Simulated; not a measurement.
Runs of the program on Ge. The structure is orthorhombic, space group Cmcm (No. 63). Conventional cell: a = 2.976 Å, b = 5.189 Å, c = 4.728 Å, α = 90.00°, β = 90.00°, γ = 90.00°. Ge (site symmetry m2m) is surrounded by 12 Ge at 2.92 to 2.99 Å. This isn't the form of Ge at room conditions, which is diamond.

| task | level | spin | cell | k mesh | cutoff (eV) | points for each segment of the path | gap on the mesh (eV) | pressure (GPa) | relaxed volume (Å³/atom) |
| --- | --- | --- | --- | --- | --- | --- | --- | --- | --- |
| relaxation of cell and atoms | PBEsol+D4 | off | relaxed | 10 × 10 × 6 | 420 | - | none | 0.0 | 17.93 |
| band structure | r2SCAN | SOC, no magnetisation | as given | 7 × 7 × 5 | 500 | 14 | none | (a) | - |
| relaxation of cell and atoms | PBEsol+D3(BJ) | off | relaxed | 10 × 10 × 6 | 420 | - | none | 0.0 | 17.68 |
| relaxation of cell and atoms | RPBE+D3(BJ) | off | relaxed | 10 × 10 × 6 | 420 | - | none | 0.0 | 15.36 |

Alike in all rows: potentials or basis built-in PAW; smearing fermi-dirac 0.05 eV.

Problem. Estimate the missing entries.

Solution. (a) 2.0.

Caveats: the PAW data sets come from PBE, with cores solved anew for the run's functional, which leaves a small shift of forces and pressure; the plane-wave basis is chosen anew once the cell has moved, so the energies of steps on either side of that aren't comparable (some runs); pairwise dispersion overbinds metals, which lowers pressure and volume (some runs); the volume moved by over 15 % (some runs).

A k mesh can miss the band edges, and rows without SOC leave out spin-orbit coupling on Ge.

A gap of «none» marks a metal or a gap under the smearing width.

Runs at the PBE level aren't shown here.

Wall-clock times with 2 atoms in the input: RPBE+D3(BJ) cell relaxation, 17 s; r2SCAN band structure with spin-orbit coupling, 43 s; PBEsol+D4 cell relaxation, 43 s; PBEsol+D3(BJ) cell relaxation, 49 s. They ran on 2 threads of Arm Neoverse V1. Launch command: `dft run input.yaml --threads 2 --pin off --max-ram 5632MiB --backend cpu --events-out ev --progress --plain --runs-dir out`. This isn't a like-for-like benchmark. The hosts were shared with other jobs. The program was a development build.
